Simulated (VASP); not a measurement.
# Settings for YN: band structure

YN, Fm-3m (no. 225), 2 atoms in the cell. PBE; PAW potentials Y_sv, N (PBE set). VASP 6.6.1.

Wanted: band energies at the path's corners within 0.006 eV; gap on the path within 0.003 eV.

What the run is for: bands; Route: KPOINTS_OPT.

Band energies at the path's corners: the two highest filled and two next bands alone, counted from the valence top.

POSCAR:
```
YN
1.0
    0.0000000000      2.4385000000      2.4385000000
    2.4385000000      0.0000000000      2.4385000000
    2.4385000000      2.4385000000      0.0000000000
Y N
1 1
Direct
    0.0000000000      0.0000000000      0.0000000000
    0.5000000000      0.5000000000      0.5000000000
```

The series start from Plane-wave cutoff (eV): 460; k-point mesh: 6 × 6 × 6; k points a path segment: 12; Precision mode (PREC): Accurate; Bands in all (NBANDS): 20; Highest l that the mixer handles (LMAXMIX): 4. Each series keeps the choices made before it, and each single choice may use up half of a tolerance.

## Plane-wave cutoff (eV)

| Plane-wave cutoff (eV) | Band energies at the path's corners, largest deviation (eV) | Gap on the path (eV) | Time (s) |
|---|---|---|---|
| 320 | 0.0677 | 0.1016 | 12 |
| 400 | 0.0085 | 0.1641 | 19 |
| 460 | 0.0008 | 0.1604 | 19 |
| 520 | 0.0010 | 0.1601 | 27 |
| 640 (reference) | 0.0000 | 0.1605 | 29 |

Chosen: 460, the loosest value from which every tighter one stays within half of the tolerance.

## k-point mesh

| k-point mesh | Band energies at the path's corners, largest deviation (eV) | Gap on the path (eV) | Time (s) |
|---|---|---|---|
| 3 × 3 × 3 | 0.2040 | -0.0062 | 16 |
| 4 × 4 × 4 | 0.0779 | 0.1069 | 18 |
| 5 × 5 × 5 | 0.0375 | 0.1436 | 18 |
| 6 × 6 × 6 | 0.0190 | 0.1604 | 19 |
| 8 × 8 × 8 | 0.0057 | 0.1725 | 22 |
| 10 × 10 × 10 | 0.0016 | 0.1762 | 27 |
| 12 × 12 × 12 (reference) | 0.0000 | 0.1776 | 32 |

Chosen: 10 × 10 × 10.

## k points a path segment

| k points a path segment | Band energies at the path's corners, largest deviation (eV) | Gap on the path (eV) | Time (s) |
|---|---|---|---|
| 5 | 0.0000 | 0.1762 | 19 |
| 8 | 0.0000 | 0.1762 | 22 |
| 12 | 0.0000 | 0.1762 | 27 |
| 20 | 0.0000 | 0.1762 | 36 |
| 32 (reference) | 0.0000 | 0.1762 | 48 |

Chosen: 5.

## Precision mode (PREC)

| Precision mode (PREC) | Band energies at the path's corners, largest deviation (eV) | Gap on the path (eV) | Time (s) |
|---|---|---|---|
| SingleN | 0.0014 | 0.1758 | 12 |
| Normal | 0.0004 | 0.1760 | 13 |
| Accurate (reference) | 0.0000 | 0.1762 | 19 |

Chosen: SingleN.

## Bands in all (NBANDS)

| Bands in all (NBANDS) | Band energies at the path's corners, largest deviation (eV) | Gap on the path (eV) | Time (s) |
|---|---|---|---|
| 10 | 0.0039 | 0.1759 | 7.4 |
| 11 | 0.0001 | 0.1758 | 7.8 |
| 12 | 0.0003 | 0.1760 | 7.9 |
| 14 | 0.0001 | 0.1758 | 8.7 |
| 20 | 0.0001 | 0.1758 | 12 |
| 30 (reference) | 0.0000 | 0.1758 | 17 |

Chosen: 11.

## Highest l that the mixer handles (LMAXMIX)

| Highest l that the mixer handles (LMAXMIX) | Band energies at the path's corners, largest deviation (eV) | Gap on the path (eV) | Time (s) |
|---|---|---|---|
| 4 | 0.0000 | 0.1758 | 7.8 |
| 2 | 0.0001 | 0.1758 | 7.8 |
| 6 | 0.0000 | 0.1758 | 7.7 |

Chosen: 4; no other choice that stays within half of the tolerance saves 30 % of the time.

## All choices together

| Input | Band energies at the path's corners, largest deviation (eV) | Gap on the path (eV) | Time (s) |
|---|---|---|---|
| the program's defaults (naive) | 0.0338 | 0.1469 | 8.6 |
| chosen settings | 0.0020 | 0.1758 | 7.8 |
| reference settings throughout | 0.0000 | 0.1776 | 120 |

The tolerance is met.

## The input

INCAR:
```
GGA = PE ; ISMEAR = 0
SIGMA = 0.03 ; LWAVE = F
LCHARG = F ; NBANDS = 11
PREC = SingleN ; LASPH = T
LREAL = F ; ALGO = Normal
EDIFF = 1E-6 ; NELM = 120
GGA_COMPAT = F ; ENCUT = 460
EFERMI = MIDGAP ; LMAXMIX = 4
```

KPOINTS:
```
Automatic mesh
0
Gamma
  10 10 10
  0 0 0
```

KPOINTS_OPT:
```
path GXWKGLUWLK,UX
5
line-mode
reciprocal
 0.0000000000  0.0000000000  0.0000000000  G
 0.5000000000  0.0000000000  0.5000000000  X

 0.5000000000  0.0000000000  0.5000000000  X
 0.5000000000  0.2500000000  0.7500000000  W

 0.5000000000  0.2500000000  0.7500000000  W
 0.3750000000  0.3750000000  0.7500000000  K

 0.3750000000  0.3750000000  0.7500000000  K
 0.0000000000  0.0000000000  0.0000000000  G

 0.0000000000  0.0000000000  0.0000000000  G
 0.5000000000  0.5000000000  0.5000000000  L

 0.5000000000  0.5000000000  0.5000000000  L
 0.6250000000  0.2500000000  0.6250000000  U

 0.6250000000  0.2500000000  0.6250000000  U
 0.5000000000  0.2500000000  0.7500000000  W

 0.5000000000  0.2500000000  0.7500000000  W
 0.5000000000  0.5000000000  0.5000000000  L

 0.5000000000  0.5000000000  0.5000000000  L
 0.3750000000  0.3750000000  0.7500000000  K

 0.6250000000  0.2500000000  0.6250000000  U
 0.5000000000  0.0000000000  0.5000000000  X
```

Commands:
```
cat potpaw_PBE.64/Y_sv/POTCAR potpaw_PBE.64/N/POTCAR > POTCAR
mpirun -np 1 vasp_std > vasp.out
```

Limits: PBE gaps are mostly well below measured ones; 5 points a segment give these numbers, but are too few to draw the bands.

The chosen input took VASP 6.6.1 7.8 s on 1 core (AMD EPYC 9R45 (Zen 5)), a shared host.
